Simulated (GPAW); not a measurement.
Here is a GPAW 26.7.0 calculation.

run.py

```python
from ase import Atoms
from ase.filters import FrechetCellFilter
from ase.io import write
from ase.optimize import BFGS
from ase.units import GPa
from gpaw import GPAW, PW, setup_paths

setup_paths.insert(0, '.')

atoms = Atoms(['Cd', 'Cd', 'Se', 'Se'],
              cell=[[4.3, 0.0, 0.0],
                    [-2.15, 3.7239092363, 0.0],
                    [0.0, 0.0, 7.02]],
              scaled_positions=[[0.6666666667, 0.3333333333, 0.5],
                                [0.3333333333, 0.6666666667, 0.0],
                                [0.6666666667, 0.3333333333, 0.885],
                                [0.3333333333, 0.6666666667, 0.385]],
              pbc=True)

calc = GPAW(mode=PW(600),
            xc='BLYP',
            kpts={'size': (5, 5, 3), 'gamma': True},
            occupations={'name': 'fermi-dirac', 'width': 0.05},
            nbands=31,
            convergence={'density': 1e-06, 'energy': 1e-06, 'eigenstates': 1e-10},
            eigensolver='davidson',
            maxiter=150,
            txt='gpaw.txt')
atoms.calc = calc
opt = BFGS(FrechetCellFilter(atoms, scalar_pressure=-2 * GPa), trajectory='relax.traj', logfile='-')
done = opt.run(fmax=0.02, steps=40)
calc.write('gs.gpw')
write('result.traj', atoms)
print('Converged:', done)
print('Cell:', atoms.cell.cellpar().round(4))
print('Volume:', round(atoms.get_volume(), 4))
print(atoms.get_scaled_positions().round(5))
```

Potentials or basis: PAW data sets generated in the run's folder for this functional, pw.

The run is started by

```console
$ gpaw-setup -f BLYP Cd Se
$ OMP_NUM_THREADS=1 python run.py
```

(1) Estimate the relaxed cell.

(2) Estimate the band gap on the k mesh.

Answers

(1) a = 4.564 Å, b = 4.564 Å, c = 7.419 Å, α = 90.00°, β = 90.00°, γ = 120.00°.

(2) 0.19 eV, direct.

Caveat: the real-space grid changes only in steps as the cell moves.

Timing: the BLYP cell relaxation behind this (4 atoms in its input) took 4.9 min (wall time) on one thread of Arm Neoverse V1. The host was shared with other jobs, which can slow a run.
